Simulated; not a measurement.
# FeAsS: the cell at several levels of theory

One table from this session's results is given with a row withheld; the runs are named, their logs left out.

Program: an electronic-structure code. PAW datasets, plane waves, zero pressure. (Simulation; spin polarisation is off.)

## The structure to begin with

The symmetry is P2_1/c (No. 14, monoclinic); conventional cell a = 5.693 Å, b = 5.639 Å, c = 5.712 Å, β = 111.7°, 14.20 Å³ an atom. Near Fe stand 3 S at 2.18–2.21 Å and 3 As at 2.37–2.40 Å; near As stand 3 Fe at 2.37–2.40 Å and 1 S at 2.37 Å; near S stand 3 Fe at 2.18–2.21 Å and 1 As at 2.37 Å.

Structure file:

```cif
data_structure
_symmetry_space_group_name_H-M 'P2_1/c'
_symmetry_Int_Tables_number 14
_cell_length_a 5.6927
_cell_length_b 5.6389
_cell_length_c 5.7118
_cell_angle_alpha 90.000
_cell_angle_beta 111.669
_cell_angle_gamma 90.000
_cell_volume 170.40
loop_
_atom_site_label
_atom_site_type_symbol
_atom_site_symmetry_multiplicity
_atom_site_Wyckoff_symbol
_atom_site_fract_x
_atom_site_fract_y
_atom_site_fract_z
_atom_site_occupancy
Fe1 Fe 4 e 0.21288 0.50883 0.20349 1
As1 As 4 e 0.64705 0.63094 0.37204 1
S1 S 4 e 0.84776 0.13011 0.67801 1
```

Set-up of the first run:

input.yaml

```yaml
crystal:
  lattice:
    - [5.6927441705, 0.0, 0.0]
    - [0.0, 5.6388885506, 0.0]
    - [-2.1090722319, 0.0, 5.3081503582]
  atoms:
    - { symbol: Fe, position: [0.71287724, 0.50883204, 0.20349358] }
    - { symbol: Fe, position: [0.28712275, 0.49116796, 0.79650642] }
    - { symbol: Fe, position: [0.28712275, 0.00883204, 0.29650642] }
    - { symbol: Fe, position: [0.71287724, 0.99116796, 0.70349358] }
    - { symbol: As, position: [0.14704666, 0.63094261, 0.37203528] }
    - { symbol: As, position: [0.85295334, 0.13094261, 0.12796472] }
    - { symbol: As, position: [0.14704666, 0.86905739, 0.87203528] }
    - { symbol: As, position: [0.85295334, 0.36905739, 0.62796472] }
    - { symbol: S, position: [0.3477596, 0.13010658, 0.67800986] }
    - { symbol: S, position: [0.6522404, 0.63010658, 0.82199014] }
    - { symbol: S, position: [0.3477596, 0.36989342, 0.17800986] }
    - { symbol: S, position: [0.6522404, 0.86989342, 0.32199014] }
kpoints:
  mp_grid: { grid: [4, 4, 4] }
hamiltonian:
  xc: pbe
scf:
  occupations: { method: fermi_dirac, width: 0.02 }
relax:
  f_tol: 0.005
  cell: {}
```

The run is started by

```bash
$ dft run input.yaml --threads 4 --pin off --max-ram 7372MiB --backend cpu --events-out ev --progress --plain --runs-dir out
```

Steps of the session up to this table: PBE: cell and atoms; Relaxing with r2SCAN; Relaxing with PBEsol; Relaxing with LDA.

One of the session's tables, all rows but one given; the rest of the session is left out.

| level | a (Å) | b (Å) | c (Å) | β (°) | volume (Å³/atom) |
| --- | --- | --- | --- | --- | --- |
| PBE | 5.735 | 5.664 | 5.755 | 111.944 | 14.450 |
| r2SCAN | ? | ? | ? | ? | ? |
| PBEsol | 5.656 | 5.586 | 5.678 | 112.145 | 13.847 |
| LDA | 5.615 | 5.545 | 5.638 | 112.214 | 13.542 |

**Question.** Estimate the row for r2SCAN.

**Answer.** a (Å): 5.697; b (Å): 5.643; c (Å): 5.715; β (°): 111.722; volume (Å³/atom): 14.224. In the column «a (Å)» it lies between PBEsol (5.656) and PBE (5.735).

What this shows: The first relaxation changed the volume by +1.8 % from the start. LDA gives the smallest cell and PBE the largest; they differ by 6.7 % in volume, a mean of 2.2 % in length.

Wall time of the runs with 12 atoms in the input: LDA relaxation, 54 s; PBE relaxation, 69 s; PBEsol relaxation, 94 s; r2SCAN relaxation, 2.3 min. They ran on 4 threads of AMD EPYC 7R43 (Zen 3). The times give a sense of scale, and aren't a controlled comparison. The hosts were shared, and the program was a development build.
